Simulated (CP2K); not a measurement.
PbO (Litharge):

```xyz
4
Lattice="3.9900 0.0000 0.0000 0.0000 3.9900 0.0000 0.0000 0.0000 5.0100" Properties=species:S:1:pos:R:3 pbc="T T T"
Pb    1.9950    0.0000    3.8076
Pb    0.0000    1.9950    1.2024
O     1.9950    1.9950    0.0000
O     0.0000    0.0000    0.0000
```

Base run:

- Program: CP2K 2026.2
- Functional: PBEsol
- Potentials or basis: POTENTIAL_UZH Pb GTH-PBE-q4, O GTH-PBE-q6; TZVP-MOLOPT-PBE-GTH basis
- Density cutoff: 11565 eV
- k mesh: 7 × 7 × 6
- Occupations: fermi-dirac, width 0.05 eV
- Spin: no spin polarisation

Its results: band gap on the k mesh 1.11 eV, indirect (least direct gap 2.17 eV); pressure 3.5 GPa; largest force 0.257 eV/Å.

Task: After a change of settings the same cell gave: band gap on the k mesh 1.89 eV, indirect (least direct gap 3.00 eV); pressure -5.6 GPa; largest force 1.837 eV/Å. Which change was it?
A. functional from PBEsol to LDA
B. functional from PBEsol to OLYP
C. functional from PBEsol to revPBE
D. functional from PBEsol to HLE16

Result: D.

Caveats: the potentials were made for another functional, which shifts forces and pressure; spin-orbit coupling is left out, which as a rule narrows the gap of such compounds by several tenths of an eV; the mesh misses the band edges, which the band path finds closer together; the basis of atomic orbitals isn't converged, which shifts pressures, moduli and gaps; the potentials were made for a functional far from this one (some runs).

Runs at the PBE level aren't shown here.

Wall times with 4 atoms in the input: LDA band structure, 11 s; revPBE band structure, 13 s; OLYP band structure, 13 s; PBEsol band structure, 14 s; HLE16 band structure, 16 s. They ran on one thread of AMD EPYC 9R45 (Zen 5). Launch command: `OMP_NUM_THREADS=1 cp2k.psmp -i pbo_bands.inp -o pbo_bands.out`. The times give a sense of scale, and aren't a controlled comparison. The hosts were shared, so the times are rough.
